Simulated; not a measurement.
# ZrSiIr: further runs on the relaxed cell

One table from this session's results is given with a row withheld; the runs are named, their logs left out.

Computed with an electronic-structure code (DFT PBE, scalar-relativistic, plane waves, PAW, unless a step's input says otherwise).

## The starting structure

It takes space group Pnma (No. 62, orthorhombic). Conventional cell: a = 6.578 Å, b = 3.978 Å, c = 7.436 Å, α = 90.00°, β = 90.00°, γ = 90.00°. Zr (site symmetry m) has 5 Si at 2.82 Å and 6 Ir at 2.96 to 3.07 Å as nearest neighbours. Si (site symmetry m) has 4 Ir at 2.46 to 2.50 Å and 5 Zr at 2.82 Å as nearest neighbours. Ir (site symmetry m) is surrounded by 4 Si at 2.46 to 2.50 Å.

Coordinates:

```
Zr Si Ir
1.0
     6.57781    0.00000    0.00000
     0.00000    3.97830    0.00000
     0.00000    0.00000    7.43564
Zr Si Ir
4 4 4
Cartesian
  0.1176 0.9946 1.3518
  3.4065 0.9946 2.3660
  6.4602 2.9837 6.0838
  3.1713 2.9837 5.0696
  1.8323 0.9946 6.5545
  5.1212 0.9946 4.5990
  4.7455 2.9837 0.8811
  1.4566 2.9837 2.8367
  0.9978 0.9946 4.2016
  4.2867 0.9946 6.9519
  5.5800 2.9837 3.2341
  2.2911 2.9837 0.4837
```

It goes back to an entry of the Materials Project.

It is the result of an earlier relaxation at this level (volume 16.21 Å³/atom; gap on the mesh: none (metal)).

The first run:

The input, input.yaml:

```yaml
crystal:
  lattice:
    - [6.5778094354, 0.0, 0.0]
    - [0.0, 3.9783002761, 0.0]
    - [0.0, 0.0, 7.4356442901]
  atoms:
    - { symbol: Zr, position: [0.017884169, 0.25, 0.1817995002] }
    - { symbol: Zr, position: [0.517884169, 0.25, 0.3182004998] }
    - { symbol: Zr, position: [0.982115831, 0.75, 0.8182004998] }
    - { symbol: Zr, position: [0.482115831, 0.75, 0.6817995002] }
    - { symbol: Si, position: [0.2785557548, 0.25, 0.8814990419] }
    - { symbol: Si, position: [0.7785557548, 0.25, 0.6185009581] }
    - { symbol: Si, position: [0.7214442452, 0.75, 0.1185009581] }
    - { symbol: Si, position: [0.2214442452, 0.75, 0.3814990419] }
    - { symbol: Ir, position: [0.1516882778, 0.25, 0.5650561474] }
    - { symbol: Ir, position: [0.6516882778, 0.25, 0.9349438526] }
    - { symbol: Ir, position: [0.8483117222, 0.75, 0.4349438526] }
    - { symbol: Ir, position: [0.3483117222, 0.75, 0.0650561474] }
basis:
  ecutwfc: 420
kpoints:
  mp_grid: { grid: [6, 10, 6] }
hamiltonian:
  xc: pbesol
scf:
  occupations: { method: gaussian, width: 0.1 }
output:
  forces: true
  stress: true
  eigenvalues: true
relax:
  adjacent_minimum: "off"
  f_tol: 0.005
  max_steps: 50
  cell: { stress_tol: 0.05 }
```

Command:

```bash
> dft run input.yaml --threads 4 --pin off --max-ram 10240MiB --backend cpu --events-out ev --progress --plain --runs-dir out
```

Steps of the session up to this table: The cell under PBEsol; The cell under PBE+D3(BJ); The cell under LDA; Relaxing with r2SCAN.

One of the session's tables, all rows but one given; the rest of the session is left out.

It belongs to the step «One structure, several functionals». 

```
functional  a (Å)  b (Å)  c (Å)  volume (Å³/atom)
       PBE  6.578  3.978  7.436             16.21
    PBEsol      ?      ?      ?                 ?
PBE+D3(BJ)  6.509  3.936  7.373             15.74
       LDA  6.484  3.918  7.321             15.50
    r2SCAN  6.565  3.964  7.395             16.04
```

Estimate the missing values for PBEsol.

The run gave: a (Å): 6.519; b (Å): 3.942; c (Å): 7.367; volume (Å³/atom): 15.78. In the column «a (Å)» it lies between PBE+D3(BJ) (6.509) and r2SCAN (6.565).

Wall-clock times with 12 atoms in the input, where recorded: PBE cell relaxation, 44 s; LDA cell relaxation, 45 s; PBEsol cell relaxation, 49 s; PBE+D3(BJ) cell relaxation, 56 s; r2SCAN cell relaxation, 84 s. They ran on 4 threads of AMD EPYC 9R45 (Zen 5). This isn't a like-for-like benchmark. The hosts were shared, and the program was a development build.
